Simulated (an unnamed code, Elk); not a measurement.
# Code against code: Mg (P6_3/mmc)

```yaml
crystal:
  lattice:
    - [3.20930, 0.00000, 0.00000]
    - [-1.60465, 2.77934, 0.00000]
    - [0.00000, 0.00000, 5.21030]
  atoms:
    - { symbol: Mg, position: [0.33333, 0.66667, 0.25000] }
    - { symbol: Mg, position: [0.66667, 0.33333, 0.75000] }
```

Cell and positions are as listed in the database, not relaxed. Both programs use LDA, scalar-relativistic bands, a 10×10×6 mesh for the density and a 16×16×12 mesh for the levels. Elk 11.2.3 with local patches: APW+lo, RKmax 7.5, extra and conduction local orbitals on the fine mesh. The unnamed code: LAPW with a basis error target of 1 meV/atom.

How do the interband spectra along x compare, as means of ε₂ over windows of 3 eV (independent particles; Gaussian lines of σ = 0.15 eV in the unnamed code, Lorentzian lines of half width 0.14 eV in Elk)?

```tsv
window (eV)	Elk	unnamed code	unnamed code/Elk
3 to 6	0.61	0.35	0.57
6 to 9	0.12	0.07	–
9 to 12	0.05	0.03	–
12 to 15	0.03	0.02	–
15 to 18	0.02	0.01	–
```

Lorentzian tails move some weight between windows, most of all next to a gap or a strong peak.

Keep in mind: these sums move with the mesh, by several per cent and more for small sheets; Fermi surface not resolved by the mesh.

Wall times with 2 atoms in the input: LDA band structure in the unnamed code, 58 s, on one thread of Arm Neoverse V1. The hosts were shared, and the unnamed code was a development build.
